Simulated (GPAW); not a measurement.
# Ag (P6_3/mmc) in GPAW: a series of runs

Aim: see how the results for Ag move with the level of theory and the settings. Levels: PBEsol+D3(BJ)+ATM, PBEsol+D4. Tasks: relaxation of cell and atoms.

Everything below comes from runs of GPAW 26.7.0. Logs are shortened: lines on timing, memory, paths and dates and some standing lists are left out, and cuts for length are marked. The log counts tension as positive stress, the text compression.

## (1) The crystal as given

The structure is hexagonal, space group P6_3/mmc (No. 194). The conventional cell has a = 2.930 Å, b = 2.930 Å, c = 4.790 Å, α = 90.00°, β = 90.00°, γ = 120.00°. Ag (site symmetry -6m2) is surrounded by 12 Ag at 2.93 Å.

This isn't the form of Ag at room conditions, which is fcc.

## (2) Relaxation of cell and atoms, PBEsol+D3(BJ)+ATM

Input file run.py:

```python
from ase import Atoms
from ase.calculators.mixing import SumCalculator
from ase.filters import FrechetCellFilter
from ase.io import write
from ase.optimize import BFGS
from dftd3.ase import DFTD3
from gpaw import GPAW, PW, setup_paths

setup_paths.insert(0, '.')

atoms = Atoms(['Ag', 'Ag'],
              cell=[[2.93, 0.0, 0.0],
                    [-1.465, 2.5374544331, 0.0],
                    [0.0, 0.0, 4.79]],
              scaled_positions=[[0.6666666667, 0.3333333333, 0.75],
                                [0.3333333333, 0.6666666667, 0.25]],
              pbc=True)

calc = GPAW(mode=PW(600),
            xc='PBEsol',
            kpts={'size': (8, 8, 4), 'gamma': True},
            occupations={'name': 'fermi-dirac', 'width': 0.05},
            nbands=31,
            convergence={'density': 1e-05, 'forces': 0.0001},
            maxiter=150,
            txt='gpaw.txt')
atoms.calc = SumCalculator([calc, DFTD3(damping='d3bj', params_tweaks=dict(method='pbesol', atm=True))])
opt = BFGS(FrechetCellFilter(atoms), trajectory='relax.traj', logfile='-')
done = opt.run(fmax=0.02, steps=60)
calc.write('gs.gpw')
write('result.traj', atoms)
print('Converged:', done)
print('Cell:', atoms.cell.cellpar().round(4))
print('Volume:', round(atoms.get_volume(), 4))
print(atoms.get_scaled_positions().round(5))
```

Potentials or basis: PAW data sets generated in the run's folder for this functional, pw.

Launch:

```
> gpaw-setup -f PBEsol Ag
> OMP_NUM_THREADS=1 python run.py
```

gpaw.txt:

```text
__  _  _
 | _ |_)|_||  |
 |__||  | ||/\| - 26.7.0

Input parameters:
  mode=PW(ecut=600.0),
  convergence={'density': 1e-05, 'forces': 0.0001},
  kpts=MonkhorstPack(size=(8, 8, 4), gamma=True),
  maxiter=150,
  nbands=31,
  occupations=Occupations(name='fermi-dirac', width=0.05),
  xc=XC(name='PBEsol')

Diagonalizing LCAO Hamiltonian
Converting LCAO to pw mode

          Ag

        Ag

Atoms  # Å, Bohr magnetons
|   | symbol |         x |        y |        z |    initial magnetic moments |
|---|--------|-----------|----------|----------|-----------------------------|
| 0 |     Ag |  1.465000 | 0.845818 | 3.592500 | ( 0.0000,  0.0000,  0.0000) |
| 1 |     Ag | -0.000000 | 1.691636 | 1.197500 | ( 0.0000,  0.0000,  0.0000) |

Unit cell  # Å
| periodic |         x |        y |        z |  lengths |     angles |
|----------|-----------|----------|----------|----------|------------|
|      yes |  2.930000 | 0.000000 | 0.000000 | 2.930000 |  90.000000 |
|      yes | -1.465000 | 2.537454 | 0.000000 | 2.930000 |  90.000000 |
|      yes |  0.000000 | 0.000000 | 4.790000 | 4.790000 | 120.000000 |

Number of symmetries: 12
Symmetry operations  # r_c * U_cc + t_c -> r_c
|    | kind |            matrix            |
|----|------|------------------------------|
|  0 |  σ   |  1, 1, 0,  0,-1, 0,  0, 0, 1 |
|  1 |  S6  |  1, 1, 0, -1, 0, 0,  0, 0,-1 |
|  2 |  E   |  1, 0, 0,  0, 1, 0,  0, 0, 1 |
|  3 |  C2  |  1, 0, 0, -1,-1, 0,  0, 0,-1 |
|  4 |  C2  |  0, 1, 0,  1, 0, 0,  0, 0,-1 |
|  5 |  C3  |  0, 1, 0, -1,-1, 0,  0, 0, 1 |
|  6 |  S6  |  0,-1, 0,  1, 1, 0,  0, 0,-1 |
|  7 |  σ   |  0,-1, 0, -1, 0, 0,  0, 0, 1 |
|  8 |  σ   | -1, 0, 0,  1, 1, 0,  0, 0, 1 |
|  9 |  i   | -1, 0, 0,  0,-1, 0,  0, 0,-1 |
| 10 |  C3  | -1,-1, 0,  1, 0, 0,  0, 0, 1 |
| 11 |  C2  | -1,-1, 0,  0, 1, 0,  0, 0,-1 |
[... 165 lines left out ...]
No gap
No difference between direct/indirect transitions

Stress tensor  # eV/Ang^3
|        x |        y |        z |
|----------|----------|----------|
| 0.034124 | 0.000000 | 0.000000 |
| 0.000000 | 0.034124 | 0.000000 |
| 0.000000 | 0.000000 | 0.042726 |

Forces  # eV/Ang
|       x |       y |        z |
|---------|---------|----------|
| 0.00000 | 0.00000 |  0.00001 |  # Ag   0
| 0.00000 | 0.00000 | -0.00001 |  # Ag   1

Interpolating wave functions to new cell

          Ag

        Ag

Atoms  # Å, Bohr magnetons
|   | symbol |         x |        y |        z |    initial magnetic moments |
|---|--------|-----------|----------|----------|-----------------------------|
| 0 |     Ag |  1.454274 | 0.839626 | 3.562266 | ( 0.0000,  0.0000,  0.0000) |
| 1 |     Ag | -0.000000 | 1.679251 | 1.187422 | ( 0.0000,  0.0000,  0.0000) |

Unit cell  # Å
| periodic |         x |         y |         z |  lengths |     angles |
|----------|-----------|-----------|-----------|----------|------------|
|      yes |  2.908549 |  0.000000 | -0.000000 | 2.908549 |  90.000000 |
|      yes | -1.454274 |  2.518877 | -0.000000 | 2.908549 |  90.000000 |
|      yes | -0.000000 | -0.000000 |  4.749688 | 4.749688 | 120.000000 |
[... 200 lines left out ...]
          Ag

        Ag

Atoms  # Å, Bohr magnetons
|   | symbol |         x |        y |        z |    initial magnetic moments |
|---|--------|-----------|----------|----------|-----------------------------|
| 0 |     Ag |  1.415408 | 0.817186 | 3.450034 | ( 0.0000,  0.0000,  0.0000) |
| 1 |     Ag | -0.000000 | 1.634372 | 1.150015 | ( 0.0000,  0.0000,  0.0000) |

Unit cell  # Å
| periodic |         x |        y |        z |  lengths |     angles |
|----------|-----------|----------|----------|----------|------------|
|      yes |  2.830815 | 0.000000 | 0.000000 | 2.830815 |  90.000000 |
|      yes | -1.415408 | 2.451558 | 0.000000 | 2.830815 |  90.000000 |
|      yes |  0.000000 | 0.000000 | 4.600049 | 4.600049 | 120.000000 |

Number of symmetries: 12
Symmetry operations  # r_c * U_cc + t_c -> r_c
|    | kind |            matrix            |
|----|------|------------------------------|
|  0 |  σ   |  1, 1, 0,  0,-1, 0,  0, 0, 1 |
|  1 |  S6  |  1, 1, 0, -1, 0, 0,  0, 0,-1 |
|  2 |  E   |  1, 0, 0,  0, 1, 0,  0, 0, 1 |
|  3 |  C2  |  1, 0, 0, -1,-1, 0,  0, 0,-1 |
|  4 |  C2  |  0, 1, 0,  1, 0, 0,  0, 0,-1 |
|  5 |  C3  |  0, 1, 0, -1,-1, 0,  0, 0, 1 |
|  6 |  S6  |  0,-1, 0,  1, 1, 0,  0, 0,-1 |
|  7 |  σ   |  0,-1, 0, -1, 0, 0,  0, 0, 1 |
|  8 |  σ   | -1, 0, 0,  1, 1, 0,  0, 0, 1 |
|  9 |  i   | -1, 0, 0,  0,-1, 0,  0, 0,-1 |
| 10 |  C3  | -1,-1, 0,  1, 0, 0,  0, 0, 1 |
| 11 |  C2  | -1,-1, 0,  0, 1, 0,  0, 0,-1 |
[... 110 lines left out ...]
SCF iterations
|iter     | |      energy | eigst |  dens |force |
|---------|-|-------------|-------|-------|------|
|iter:   1| |   -7.539709 | -0.94 |       |      |
|iter:   2| |   -7.344928 | -3.80 | -1.26 |      |
|iter:   3| |   -6.812598 | -2.93 | -1.32 |      |
|iter:   4| |   -6.820354 | -3.70 | -2.20 |      |
|iter:   5| |   -6.826652c| -3.46 | -2.48 |      |
|iter:   6| |   -6.826672c| -6.19 | -3.43 |      |
|iter:   7| |   -6.826667c| -6.46 | -3.71 |      |
|iter:   8| |   -6.826667c| -8.38c| -4.66 |      |
|iter:   9| |   -6.826667c| -8.04c| -5.19c|      |
|iter:  10| |   -6.826667c| -9.14c| -6.31c|-3.86 |
|iter:  11| |   -6.826667c|-10.24c| -6.69c|-4.23c|

Converged in 11 steps
Energy contributions relative to reference atoms: (reference = -289057.935154)

Energy contributions:
  Kinetic:          -0.290648
  Coulomb:          -1.315776
  Zero:              0.351287
  External:          0.000000
  Xc:               -5.566047
  Entropy:          -0.010966
  Spinorbit:         0.000000
  ----------------------------
  Free energy:      -6.832149
  Extrapolated:     -6.826667

dipole moment: (0.000000, 0.000001, 0.000001)  # |e|*Ang

Fermi level: 8.888
Eigenvalues  # (at kpt = [0.000, 0.000, 0.000])
| band index |      eig [eV] | occ [0-2] |
|------------|---------------|-----------|
|          0 |       -46.630 |     2.000 |
|        ... |               |           |
|         10 |         4.127 |     2.000 |
|         11 |         4.407 |     2.000 |
|         12 |         4.407 |     2.000 |
|         13 |         4.774 |     2.000 |
|         14 |         4.774 |     2.000 |
|         15 |         5.953 |     2.000 |
[... 31 lines left out ...]
          Ag

        Ag

Atoms  # Å, Bohr magnetons
|   | symbol |         x |        y |        z |    initial magnetic moments |
|---|--------|-----------|----------|----------|-----------------------------|
| 0 |     Ag |  1.422977 | 0.821556 | 3.469091 | ( 0.0000,  0.0000,  0.0000) |
| 1 |     Ag | -0.000000 | 1.643112 | 1.156366 | ( 0.0000,  0.0000,  0.0000) |

Unit cell  # Å
| periodic |         x |        y |         z |  lengths |     angles |
|----------|-----------|----------|-----------|----------|------------|
|      yes |  2.845954 | 0.000000 |  0.000000 | 2.845954 |  90.000000 |
|      yes | -1.422977 | 2.464668 | -0.000000 | 2.845954 |  90.000000 |
|      yes |  0.000000 | 0.000000 |  4.625457 | 4.625457 | 120.000000 |

Number of symmetries: 12
Symmetry operations  # r_c * U_cc + t_c -> r_c
|    | kind |            matrix            |
|----|------|------------------------------|
|  0 |  σ   |  1, 1, 0,  0,-1, 0,  0, 0, 1 |
|  1 |  S6  |  1, 1, 0, -1, 0, 0,  0, 0,-1 |
|  2 |  E   |  1, 0, 0,  0, 1, 0,  0, 0, 1 |
|  3 |  C2  |  1, 0, 0, -1,-1, 0,  0, 0,-1 |
|  4 |  C2  |  0, 1, 0,  1, 0, 0,  0, 0,-1 |
|  5 |  C3  |  0, 1, 0, -1,-1, 0,  0, 0, 1 |
|  6 |  S6  |  0,-1, 0,  1, 1, 0,  0, 0,-1 |
|  7 |  σ   |  0,-1, 0, -1, 0, 0,  0, 0, 1 |
|  8 |  σ   | -1, 0, 0,  1, 1, 0,  0, 0, 1 |
|  9 |  i   | -1, 0, 0,  0,-1, 0,  0, 0,-1 |
| 10 |  C3  | -1,-1, 0,  1, 0, 0,  0, 0, 1 |
| 11 |  C2  | -1,-1, 0,  0, 1, 0,  0, 0,-1 |
[... 183 lines left out ...]
          Ag

        Ag

Atoms  # Å, Bohr magnetons
|   | symbol |         x |        y |        z |    initial magnetic moments |
|---|--------|-----------|----------|----------|-----------------------------|
| 0 |     Ag |  1.422561 | 0.821316 | 3.465576 | ( 0.0000,  0.0000,  0.0000) |
| 1 |     Ag | -0.000000 | 1.642631 | 1.155194 | ( 0.0000,  0.0000,  0.0000) |

Unit cell  # Å
| periodic |         x |        y |         z |  lengths |     angles |
|----------|-----------|----------|-----------|----------|------------|
|      yes |  2.845121 | 0.000000 |  0.000000 | 2.845121 |  90.000000 |
|      yes | -1.422561 | 2.463947 | -0.000000 | 2.845121 |  90.000000 |
|      yes |  0.000000 | 0.000000 |  4.620769 | 4.620769 | 120.000000 |

Number of symmetries: 12
Symmetry operations  # r_c * U_cc + t_c -> r_c
|    | kind |            matrix            |
|----|------|------------------------------|
|  0 |  σ   |  1, 1, 0,  0,-1, 0,  0, 0, 1 |
|  1 |  S6  |  1, 1, 0, -1, 0, 0,  0, 0,-1 |
|  2 |  E   |  1, 0, 0,  0, 1, 0,  0, 0, 1 |
|  3 |  C2  |  1, 0, 0, -1,-1, 0,  0, 0,-1 |
|  4 |  C2  |  0, 1, 0,  1, 0, 0,  0, 0,-1 |
|  5 |  C3  |  0, 1, 0, -1,-1, 0,  0, 0, 1 |
|  6 |  S6  |  0,-1, 0,  1, 1, 0,  0, 0,-1 |
|  7 |  σ   |  0,-1, 0, -1, 0, 0,  0, 0, 1 |
|  8 |  σ   | -1, 0, 0,  1, 1, 0,  0, 0, 1 |
|  9 |  i   | -1, 0, 0,  0,-1, 0,  0, 0,-1 |
| 10 |  C3  | -1,-1, 0,  1, 0, 0,  0, 0, 1 |
| 11 |  C2  | -1,-1, 0,  0, 1, 0,  0, 0,-1 |
[... 163 lines left out ...]
No gap
No difference between direct/indirect transitions

Stress tensor  # eV/Ang^3
|         x |         y |         z |
|-----------|-----------|-----------|
| -0.029322 |  0.000000 | -0.000000 |
|  0.000000 | -0.029322 |  0.000000 |
| -0.000000 |  0.000000 | -0.023799 |

Forces  # eV/Ang
|       x |       y |        z |
|---------|---------|----------|
| 0.00000 | 0.00000 |  0.00002 |  # Ag   0
| 0.00000 | 0.00000 | -0.00002 |  # Ag   1

Interpolating wave functions to new cell

          Ag

        Ag

Atoms  # Å, Bohr magnetons
|   | symbol |         x |        y |        z |    initial magnetic moments |
|---|--------|-----------|----------|----------|-----------------------------|
| 0 |     Ag |  1.422800 | 0.821454 | 3.459046 | ( 0.0000,  0.0000,  0.0000) |
| 1 |     Ag | -0.000000 | 1.642908 | 1.153016 | ( 0.0000,  0.0000,  0.0000) |

Unit cell  # Å
| periodic |         x |         y |         z |  lengths |     angles |
|----------|-----------|-----------|-----------|----------|------------|
|      yes |  2.845601 |  0.000000 |  0.000000 | 2.845601 |  90.000000 |
|      yes | -1.422800 |  2.464363 | -0.000000 | 2.845601 |  90.000000 |
|      yes |  0.000000 | -0.000000 |  4.612062 | 4.612062 | 120.000000 |
[... 396 lines left out ...]
No gap
No difference between direct/indirect transitions

Stress tensor  # eV/Ang^3
|         x |         y |         z |
|-----------|-----------|-----------|
| -0.030326 |  0.000000 | -0.000000 |
|  0.000000 | -0.030326 |  0.000000 |
| -0.000000 |  0.000000 | -0.027790 |

Forces  # eV/Ang
|        x |       y |        z |
|----------|---------|----------|
| -0.00000 | 0.00000 | -0.00000 |  # Ag   0
|  0.00000 | 0.00000 |  0.00000 |  # Ag   1

Interpolating wave functions to new cell

          Ag

        Ag

Atoms  # Å, Bohr magnetons
|   | symbol |         x |        y |        z |    initial magnetic moments |
|---|--------|-----------|----------|----------|-----------------------------|
| 0 |     Ag |  1.426779 | 0.823751 | 3.440071 | ( 0.0000,  0.0000,  0.0000) |
| 1 |     Ag | -0.000000 | 1.647502 | 1.146688 | ( 0.0000,  0.0000,  0.0000) |

Unit cell  # Å
| periodic |         x |         y |         z |  lengths |     angles |
|----------|-----------|-----------|-----------|----------|------------|
|      yes |  2.853558 |  0.000000 |  0.000000 | 2.853558 |  90.000000 |
|      yes | -1.426779 |  2.471254 | -0.000000 | 2.853558 |  90.000000 |
|      yes |  0.000000 | -0.000000 |  4.586759 | 4.586759 | 120.000000 |
[... 399 lines left out ...]
Stress tensor  # eV/Ang^3
|         x |         y |         z |
|-----------|-----------|-----------|
| -0.027858 |  0.000000 | -0.000000 |
|  0.000000 | -0.027858 | -0.000000 |
| -0.000000 | -0.000000 | -0.027737 |

Forces  # eV/Ang
|        x |        y |        z |
|----------|----------|----------|
|  0.00000 | -0.00000 | -0.00003 |  # Ag   0
| -0.00000 |  0.00000 |  0.00003 |  # Ag   1

# Writing to gs.gpw (mode='')
```

Run time: 2 min. Hardware: 1 thread of Intel Xeon Platinum 8559C (Emerald Rapids), shared host; peak memory 0.32 GiB.

What came out:

```yaml
Free_energy: -7.8602 eV
Relaxed_volume: 16.19 Å³/atom
Relaxed_cell: a = 2.857 Å, b = 2.857 Å, c = 4.581 Å, α = 90.00°, β = 90.00°, γ = 120.00°
Space_group_after_relaxing_to_0.05_Å: P6_3/mmc (No. 194)
Energy_gained_by_relaxing: 54.6 meV/atom
Ionic_steps: 9
Pressure_after_relaxing: 0.1 GPa
Band_gap_on_the_k_mesh: none (metal or under the smearing width)
Dispersion_energy_per_atom: -0.506 eV
```

Step by step:
| step | energy change (eV) | largest force (eV/Å) | pressure (GPa) | volume (Å³) |
| --- | --- | --- | --- | --- |
| 1 | 0.0000 | 0.0000 | -9.72 | 35.61 |
| 2 | -0.0449 | 0.0000 | -7.83 | 34.80 |
| 3 | -0.1055 | 0.0000 | 2.02 | 31.92 |
| 4 | -0.1084 | 0.0000 | -0.21 | 32.44 |
| 5 | -0.1085 | 0.0000 | 0.00 | 32.39 |
| 6 | -0.1086 | 0.0000 | 0.21 | 32.34 |
| 7 | -0.1088 | 0.0000 | 0.30 | 32.32 |
| 8 | -0.1091 | 0.0000 | 0.20 | 32.35 |
| 9 | -0.1093 | 0.0000 | 0.05 | 32.38 |

Final structure:
```xyz
2
Lattice="2.8570 0.0000 0.0000 -1.4285 2.4743 0.0000 0.0000 0.0000 4.5809" Properties=species:S:1:pos:R:3 pbc="T T T"
Ag    1.4285    0.8248    3.4356
Ag    0.0000    1.6495    1.1452
```

Caveat: the real-space grid changes only in steps as the cell moves; pairwise dispersion overbinds metals, which lowers pressure and volume.

(Continued in part 2 of 2.)
